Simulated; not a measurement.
# AlGaP₂: a line through an energy map

Aim: follow the energy of AlGaP₂ (P-4m2, No. 115; 4 atoms in the cell) along one coordinate, shift of P3 along [0 0 1], with the other held at volume per atom at fixed shape = 21.25 Å³.

Program: an electronic-structure code. Level of theory: DFT PBEsol, scalar-relativistic, plane waves, PAW. These are calculated values, not measurements.

18 further runs of the same task are left out: 18 set aside as unsound or not needed.

## Step 1: The starting structure

The structure is tetragonal, space group P-4m2 (No. 115). Conventional cell: a = 3.859 Å, b = 3.859 Å, c = 5.452 Å, α = 90.00°, β = 90.00°, γ = 90.00°. Al (site symmetry -4m2) has 4 P at 2.36 Å as nearest neighbours. Ga (site symmetry -4m2) has 4 P at 2.36 Å as nearest neighbours. P (site symmetry 2mm) has 2 Ga at 2.36 Å and 2 Al at 2.36 Å as nearest neighbours.

Structure file:

```cif
data_structure
_symmetry_space_group_name_H-M 'P 1'
_symmetry_Int_Tables_number 1
_cell_length_a 3.8592
_cell_length_b 3.8592
_cell_length_c 5.4524
_cell_angle_alpha 90.000
_cell_angle_beta 90.000
_cell_angle_gamma 90.000
_cell_volume 81.20
loop_
_atom_site_label
_atom_site_type_symbol
_atom_site_fract_x
_atom_site_fract_y
_atom_site_fract_z
_atom_site_occupancy
Al1 Al 0.50000 0.50000 0.50000 1
Ga1 Ga 0.00000 0.00000 0.00000 1
P1 P 0.00000 0.50000 0.24972 1
P2 P 0.50000 0.00000 0.75028 1
```

It goes back to an entry of the Materials Project, which need not be the stable form.

This cell was relaxed beforehand with the same method: volume 20.30 Å³/atom, gap on the mesh 1.48 eV.

## Step 2: The scan

Atoms count from 1 in the order of the input.

The energy is mapped over a free internal coordinate and the cell.

- shift of P3 along [0 0 1], its symmetry partners moved as symmetry demands (measured in the relaxed cell): 7 values from −0.250 to 0.250 Å
- volume per atom at fixed shape: 7 values from 17.46 to 23.14 Å³

Nothing else is relaxed (all other coordinates fixed). Energies count from the relaxed crystal. Points are written as (first, second).

## Step 3: The run at (−0.250 Å, 21.25 Å³)

Input file input.yaml:

```yaml
crystal:
  lattice:
    - [3.9182785412, 0.0, 0.0]
    - [0.0, 3.9182785412, 0.0]
    - [0.0, 0.0, 5.5358898163]
  atoms:
    - { symbol: Al, position: [0.5, 0.5, 0.5] }
    - { symbol: Ga, position: [0.0, 0.0, 0.0] }
    - { symbol: P, position: [0.0, 0.5, 0.2038653562] }
    - { symbol: P, position: [0.5, 0.0, 0.7961346438] }
basis:
  ecutwfc: 420
kpoints:
  mp_grid: { grid: [8, 8, 6] }
hamiltonian:
  xc: pbesol
  pseudopotentials: { kind: paw, paw: { folder: soft_1 } }
scf:
  occupations: { method: gaussian, width: 0.05 }
output:
  forces: true
  stress: true
  eigenvalues: true
```

Run with:

```
> dft run input.yaml --threads 1 --pin off --max-ram 2048MiB --backend cpu --events-out ev --progress --plain --runs-dir out
```

Standard output (excerpt; [...] marks lines left out):

```text
Warning: <dir> the record states the generating functional pbe (its physics header spells it `PBE`), which answers neither for hamiltonian.xc's functional nor for the pbesol family's — results may be inconsistent (PPs are generated against a specific XC)
[...]
Warning: RAYON_NUM_THREADS=1 ignored (pool sized by the plan → 1); use --threads N
[...]
Pseudopotentials: kind: paw
Pseudopotential: Al, paw, valence charge 3, recommended cutoff 420 eV (normal), <dir>
Pseudopotential: Ga, paw, valence charge 13, recommended cutoff 420 eV (normal), <dir>
Pseudopotential: P, paw, valence charge 5, recommended cutoff 420 eV (normal), <dir>
Functional definition: PBEsol
[...]
Crystal: 4 atoms, lattice volume = 84.992 Å³
Basis set: ecut = 420 eV, 1675 PW (Γ), exchange–correlation on 54×54×80 points (8 copies of the dense FFT grid, shifted against one another)
Bands: 17, of which v1, the nominal top of the filled ones, is band 13 counted from 1 (12 counted from 0)
Symmetry: 8 space group operations
Space group: P-4m2 (ITA 115), of the structure as read, at distance tolerance 4.4e-5 Å
k-points: 60 of 384 (time reversal used)
[...]
SCF iter   1: F=—  HF=-5749.357865 eV  |F-HF|=—  |Δ(HF+E_count)|=         —  Δρ=4.32e-2  dr2=1.71e0  ethr=3.10e-3  ⟨swp⟩=7.2  Hψ=6520  notcnv=0
[...]
SCF iter   8: F=-5748.900776 eV  HF=-5748.900776 eV  |F-HF|=2.91e-9  |Δ(HF+E_count)|=   2.80e-7  Δρ=5.99e-6  dr2=1.84e-8  ethr=3.85e-10  ⟨swp⟩=7.3  Hψ=5527  notcnv=0
[...]
SCF converged after 8 iterations
Free energy (F): -5748.900776 eV
[...]
E sigma→0 (E₀):  -5748.900776 eV
Fermi energy:    6.407930 eV
[...]
--- Forces (eV/Å), atoms counted from 1 ---
  atom   1  Al    -0.00000000     0.00000000     0.00000000
  atom   2  Ga    -0.00000000     0.00000000     0.00000000
  atom   3  P      0.00000000     0.00000000     3.24621674
  atom   4  P      0.00000000     0.00000000    -3.24621674
[...]
--- Stress (GPa, compression-positive) ---
       -0.119046       0.000000      -0.000000
        0.000000      -0.119046       0.000000
       -0.000000       0.000000      -3.600957
  P = ⅓ Tr σ = -1.2797 GPa (-12.797 kbar)
--- Band table (eV; the first three rows and the last of 60) ---
  k-point 0: bands = ["-9.1165", "-8.9759", "-8.9759", "-8.9355", "-8.8589", "-6.5295", "-3.5138", "-0.1000", "2.8919", "2.8919", "5.3335", "5.7473", "5.7473", "7.0731", "7.3012", "7.8437", "9.7239"]
[...]
```

Wall time 11 s (1 thread of Arm Neoverse V1, shared host); peak memory 0.38 GiB.

That is 220 meV/atom from the zero.

## Step 4: Changed: chi_scale 0.3, accuracy medium, ecutwfc left out

input.yaml, as its differences from that of step 3:

```diff
@@ -10,4 +10,2 @@
     - { symbol: P, position: [0.5, 0.0, 0.7961346438] }
-basis:
-  ecutwfc: 420
 kpoints:
@@ -19,5 +17,7 @@
   occupations: { method: gaussian, width: 0.05 }
+  initial_density: { chi_scale: 0.3 }
 output:
   forces: true
+  eigenvalues: true
   stress: true
-  eigenvalues: true
+accuracy: medium
```

Run with:

```
> dft run input.yaml --threads 1 --pin off --max-ram 2048MiB --backend cpu --events-out ev --progress --plain --runs-dir out
```

Standard output (excerpt; [...] marks lines left out):

```text
Warning: <dir> the record states the generating functional pbe (its physics header spells it `PBE`), which answers neither for hamiltonian.xc's functional nor for the pbesol family's — results may be inconsistent (PPs are generated against a specific XC)
[...]
Warning: RAYON_NUM_THREADS=1 ignored (pool sized by the plan → 1); use --threads N
[...]
Pseudopotentials: kind: paw
Pseudopotential: Al, paw, valence charge 3, recommended cutoff 420 eV (normal), <dir>
Pseudopotential: Ga, paw, valence charge 13, recommended cutoff 420 eV (normal), <dir>
Pseudopotential: P, paw, valence charge 5, recommended cutoff 420 eV (normal), <dir>
Functional definition: PBEsol
[...]
Crystal: 4 atoms, lattice volume = 84.992 Å³
Basis set: ecut = 420 eV, 1675 PW (Γ), exchange–correlation on 54×54×80 points (8 copies of the dense FFT grid, shifted against one another)
Bands: 17, of which v1, the nominal top of the filled ones, is band 13 counted from 1 (12 counted from 0)
Symmetry: 8 space group operations
[...]
SCF iter   1: F=—  HF=-5749.386355 eV  |F-HF|=—  |Δ(HF+E_count)|=         —  Δρ=4.95e-2  dr2=1.53e0  ethr=3.10e-3  ⟨swp⟩=7.2  Hψ=6518  notcnv=0
[...]
SCF iter   8: F=-5748.900776 eV  HF=-5748.900776 eV  |F-HF|=9.31e-10  |Δ(HF+E_count)|=   2.94e-7  Δρ=7.39e-6  dr2=2.26e-8  ethr=3.85e-10  ⟨swp⟩=7.5  Hψ=5516  notcnv=0
[...]
SCF converged after 8 iterations
Free energy (F): -5748.900776 eV
[...]
E sigma→0 (E₀):  -5748.900776 eV
Fermi energy:    6.407930 eV
[...]
--- Forces (eV/Å), atoms counted from 1 ---
  atom   1  Al    -0.00000000     0.00000000     0.00000000
  atom   2  Ga    -0.00000000     0.00000000     0.00000000
  atom   3  P      0.00000000     0.00000000     3.24617473
  atom   4  P      0.00000000     0.00000000    -3.24617473
[...]
--- Stress (GPa, compression-positive) ---
       -0.119232       0.000000      -0.000000
        0.000000      -0.119232       0.000000
       -0.000000       0.000000      -3.600980
  P = ⅓ Tr σ = -1.2798 GPa (-12.798 kbar)
--- Band table (eV; the first three rows and the last of 60) ---
  k-point 0: bands = ["-9.1166", "-8.9760", "-8.9760", "-8.9356", "-8.8590", "-6.5295", "-3.5138", "-0.1000", "2.8919", "2.8919", "5.3334", "5.7473", "5.7473", "7.0731", "7.3011", "7.8437", "9.7239"]
[...]
```

Run time: 12 s. Hardware: 1 thread of Arm Neoverse V1, shared host; peak memory 0.36 GiB.

| run | ending | energy change | pressure (GPa) | gap (eV) | force (eV/Å) | cycles | time |
| --- | --- | --- | --- | --- | --- | --- | --- |
| step 3 | converged | 0 | -1.3 | 1.32 | 3.25 | 8 | 11 s |
| variant | converged | 0.0 meV/atom | -1.3 | 1.32 | 3.25 | 8 | 12 s |

Energy and cycle count are those of the reference, so the change (start) left the result and the number of cycles as they were.

## Step 5: Point (−0.167 Å, 21.25 Å³)

input.yaml, as its differences from that of step 3:

```diff
@@ -8,4 +8,4 @@
     - { symbol: Ga, position: [0.0, 0.0, 0.0] }
-    - { symbol: P, position: [0.0, 0.5, 0.2038653562] }
-    - { symbol: P, position: [0.5, 0.0, 0.7961346438] }
+    - { symbol: P, position: [0.0, 0.5, 0.2191430269] }
+    - { symbol: P, position: [0.5, 0.0, 0.7808569731] }
 basis:
```

Run with:

```
> dft run input.yaml --threads 1 --pin off --max-ram 2048MiB --backend cpu --events-out ev --progress --plain --runs-dir out
```

Standard output (excerpt; [...] marks lines left out):

```text
[...]
SCF converged after 8 iterations
Free energy (F): -5749.362034 eV
[...]
E sigma→0 (E₀):  -5749.362034 eV
Fermi energy:    6.360700 eV
[...]
--- Forces (eV/Å), atoms counted from 1 ---
  atom   1  Al    -0.00000000     0.00000000     0.00000000
  atom   2  Ga    -0.00000000     0.00000000     0.00000000
  atom   3  P      0.00000000     0.00000000     2.19802507
  atom   4  P      0.00000000     0.00000000    -2.19802507
[...]
--- Stress (GPa, compression-positive) ---
       -2.197252       0.000000      -0.000000
        0.000000      -2.197252       0.000000
       -0.000000       0.000000      -3.452013
  P = ⅓ Tr σ = -2.6155 GPa (-26.155 kbar)
--- Band table (eV; the first three rows and the last of 60) ---
  k-point 0: bands = ["-9.0042", "-8.8934", "-8.8934", "-8.8476", "-8.7889", "-6.4037", "-3.6178", "-0.2278", "3.0521", "3.0521", "5.4957", "5.6210", "5.6210", "7.1006", "7.1214", "7.9218", "9.6585"]
[...]
```

Run time: 11 s. Hardware: 1 thread of Arm Neoverse V1, shared host; peak memory 0.38 GiB.

On the map this point reads 105 meV/atom.

## Step 6: The run at (−0.083 Å, 21.25 Å³)

input.yaml, as its differences from that of step 5:

```diff
@@ -8,4 +8,4 @@
     - { symbol: Ga, position: [0.0, 0.0, 0.0] }
-    - { symbol: P, position: [0.0, 0.5, 0.2191430269] }
-    - { symbol: P, position: [0.5, 0.0, 0.7808569731] }
+    - { symbol: P, position: [0.0, 0.5, 0.2344390382] }
+    - { symbol: P, position: [0.5, 0.0, 0.7655609618] }
 basis:
@@ -23 +23,5 @@
   eigenvalues: true
+  write_density: true
+  write_potential: true
+  elf: true
+  volumetric_format: npy
```

Run with:

```
> dft run input.yaml --threads 1 --pin off --max-ram 2048MiB --backend cpu --events-out ev --progress --plain --runs-dir out
```

Standard output (excerpt; [...] marks lines left out):

```text
Warning: <dir> the record states the generating functional pbe (its physics header spells it `PBE`), which answers neither for hamiltonian.xc's functional nor for the pbesol family's — results may be inconsistent (PPs are generated against a specific XC)
[...]
Warning: RAYON_NUM_THREADS=1 ignored (pool sized by the plan → 1); use --threads N
[...]
Pseudopotentials: kind: paw
Pseudopotential: Al, paw, valence charge 3, recommended cutoff 420 eV (normal), <dir>
Pseudopotential: Ga, paw, valence charge 13, recommended cutoff 420 eV (normal), <dir>
Pseudopotential: P, paw, valence charge 5, recommended cutoff 420 eV (normal), <dir>
Functional definition: PBEsol
[...]
Crystal: 4 atoms, lattice volume = 84.992 Å³
Basis set: ecut = 420 eV, 1675 PW (Γ), exchange–correlation on 54×54×80 points (8 copies of the dense FFT grid, shifted against one another)
Bands: 17, of which v1, the nominal top of the filled ones, is band 13 counted from 1 (12 counted from 0)
Symmetry: 8 space group operations
[...]
SCF iter   1: F=—  HF=-5750.072699 eV  |F-HF|=—  |Δ(HF+E_count)|=         —  Δρ=4.36e-2  dr2=1.54e0  ethr=3.10e-3  ⟨swp⟩=7.0  Hψ=6469  notcnv=0
[...]
SCF iter   8: F=-5749.642402 eV  HF=-5749.642402 eV  |F-HF|=2.78e-8  |Δ(HF+E_count)|=   2.18e-7  Δρ=8.03e-6  dr2=3.32e-8  ethr=3.85e-10  ⟨swp⟩=12.1  Hψ=8521  notcnv=0
[...]
SCF converged after 8 iterations
Free energy (F): -5749.642402 eV
[...]
E sigma→0 (E₀):  -5749.642402 eV
Fermi energy:    6.280618 eV
[...]
--- Forces (eV/Å), atoms counted from 1 ---
  atom   1  Al    -0.00000000     0.00000000     0.00000000
  atom   2  Ga    -0.00000000     0.00000000     0.00000000
  atom   3  P      0.00000000     0.00000000     1.10944082
  atom   4  P      0.00000000     0.00000000    -1.10944082
[...]
--- Stress (GPa, compression-positive) ---
       -3.341489       0.000000      -0.000000
        0.000000      -3.341489       0.000000
       -0.000000       0.000000      -3.445562
  P = ⅓ Tr σ = -3.3762 GPa (-33.762 kbar)
--- Band table (eV; the first three rows and the last of 60) ---
  k-point 0: bands = ["-8.9213", "-8.8317", "-8.8317", "-8.7859", "-8.7437", "-6.3106", "-3.6949", "-0.3298", "3.1517", "3.1517", "5.5277", "5.5277", "5.5347", "7.0264", "7.1433", "7.9698", "9.6193"]
[...]
```

It took 14 s on 1 thread of Arm Neoverse V1, shared host; peak memory 0.38 GiB.

Density in a lattice plane of the grid's cell (edges 3.92 and 5.54 Å, at 0.000 of the third edge), which holds Ga and P.

Ten even steps from '0' (0.01 e/Å³) to '9' (50.91 e/Å³):
```
4200000000000002
0000000000000000
0000000000000000
0000000000000000
0000000000000000
0000000000000000
0000000000000000
0000000000000000
0000000000000000
0000000000000000
0000000000000000
0000000000000000
0000000000000000
0000000000000000
0000000000000000
0000000000000000
0000000000000000
0000000000000000
4200000000000002
9510000000000015
```
Columns run along the first of these edges and rows up along the second, over one cell in 16 and 20 even steps from the bottom left corner. Atoms in the plane (fractional): Ga at (0.00, 0.00), P at (0.50, 0.77).

ELF in the same plane.

Ten even steps from '0' (0.01) to '9' (0.90):
```
0012478888874210
1124799888997421
2236999535999632
2357995101599753
2357873000378753
1136775212577631
0024677777776420
0013568888865310
0001356787653100
0000134565431000
0000012232210000
0000000010000000
0000000000000000
1100000000000001
2211000000000112
2222100000001222
2222210000012222
1122221111122221
0012233333332210
4002356666653200
```
Columns run along the first of these edges and rows up along the second, over one cell in 16 and 20 even steps from the bottom left corner. Atoms in the plane (fractional): Ga at (0.00, 0.00), P at (0.50, 0.77).

Both are smooth fields of the valence electrons: close to the nuclei they are not physical.

Outside the cores ELF peaks at 0.94 on the Al–P line, 1.1 Å from Al; 0.91 on the P–Ga line, 0.9 Å from P.

Energy on the map's scale: 35 meV/atom.

[end of part 1 of 2]
